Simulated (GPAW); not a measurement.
Crystal: TiNb.

```
Nb Ti
1.0
     1.64100   -2.31805    0.00000
     1.64100    2.31805    0.00000
     0.00000    0.00000    4.64595
Nb Ti
1 1
Direct
  0.00000 0.00000 0.00000
  0.50000 0.50000 0.50000
```

The cell comes from a database or a generator and needn't be the stable form of this composition.

```yaml
Program: GPAW 26.7.0
Task: relaxation of cell and atoms
Functional: PBEsol
Dispersion: D3(BJ)
Potentials_or_basis: PAW data sets generated in the run's folder for this functional
Cutoff: 600 eV
Basis: pw
k_mesh: 7 × 7 × 4
Occupations: fermi-dirac, width 0.05 eV
Spin: no spin polarisation
```

At the start: pressure -12.1 GPa; volume 17.67 Å³/atom.

Where does the relaxation end?

Over 11 steps the energy falls by 61.7 meV/atom and the volume is 16.11 Å³/atom (-8.8 %); space group Cmmm (No. 65, to 0.05 Å).

The path:
```csv
step,energy change (eV),largest force (eV/Å),pressure (GPa),volume (Å³)
1,0.0000,0.0000,-12.15,35.35
2,-0.0628,0.0000,-8.76,34.35
3,-0.1170,0.0000,0.50,32.11
4,-0.1175,0.0000,-0.01,32.22
5,-0.1177,0.0000,-0.11,32.24
6,-0.1219,0.0000,-1.65,32.56
7,-0.1219,0.0000,-0.92,32.40
8,-0.1228,0.0000,-0.35,32.28
9,-0.1232,0.0000,0.04,32.21
10,-0.1232,0.0000,0.03,32.21
11,-0.1234,0.0000,-0.02,32.22
```

Final structure:
```yaml
crystal:
  lattice:
    - [1.61715, -2.25301, 0.00000]
    - [1.61715, 2.25301, 0.00000]
    - [0.00000, 0.00000, 4.42175]
  atoms:
    - { symbol: Nb, position: [0.00000, 0.00000, 0.00000] }
    - { symbol: Ti, position: [0.50000, 0.50000, 0.50000] }
```

Caveat: the real-space grid changes only in steps as the cell moves; pairwise dispersion overbinds metals, which lowers pressure and volume.

Timing: the PBEsol+D3(BJ) cell relaxation behind this (2 atoms in its input) took 3 min (wall time) on one thread of Arm Neoverse V2. The host was shared with other jobs.
